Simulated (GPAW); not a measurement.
V:

```
CELL_PARAMETERS angstrom
-1.51435 1.51435 1.51435
1.51435 -1.51435 1.51435
1.51435 1.51435 -1.51435
ATOMIC_POSITIONS crystal
V 0.00000 0.00000 0.00000
```

* Program: GPAW 26.7.0
* Task: relaxation of cell and atoms
* Functional: PBEsol
* Dispersion: D3(BJ)
* Potentials or basis: PAW data sets generated in the run's folder for this functional
* Cutoff: 600 eV
* Basis: pw
* k mesh: 12 × 12 × 12
* Occupations: fermi-dirac, width 0.05 eV
* Spin: collinear spin, ferromagnetic start
* Starting moments: [2.0] μB

At the start: pressure -18.1 GPa; volume 13.89 Å³/atom.

How do energy, volume and symmetry change on relaxing?

Over 4 steps the energy falls by 86.6 meV/atom and the volume is 12.48 Å³/atom (-10.1 %); space group Im-3m (No. 229, to 0.05 Å); moment 0.00 μB per cell.

Step by step:
| step | energy change (eV) | largest force (eV/Å) | pressure (GPa) | volume (Å³) |
| --- | --- | --- | --- | --- |
| 1 | 0.0000 | 0.0000 | -18.14 | 13.89 |
| 2 | -0.0741 | 0.0000 | -7.53 | 12.99 |
| 3 | -0.0866 | 0.0000 | 0.65 | 12.44 |
| 4 | -0.0866 | 0.0000 | -0.02 | 12.48 |

Final structure:
```
V
1.0
    -1.46136    1.46136    1.46136
     1.46136   -1.46136    1.46136
     1.46136    1.46136   -1.46136
V
1
Cartesian
  0.0000 0.0000 0.0000
```

Caveat: each step starts from the last one's moments, so a moment once lost doesn't come back; the real-space grid changes only in steps as the cell moves; the volume moved by -10 % from the deposited cell, more than functionals usually miss; pairwise dispersion overbinds metals, which lowers pressure and volume.

Time and hardware: the PBEsol+D3(BJ) cell relaxation behind this took 53 s of wall time on one thread of Arm Neoverse V2. The host was shared with other jobs, which can slow a run.
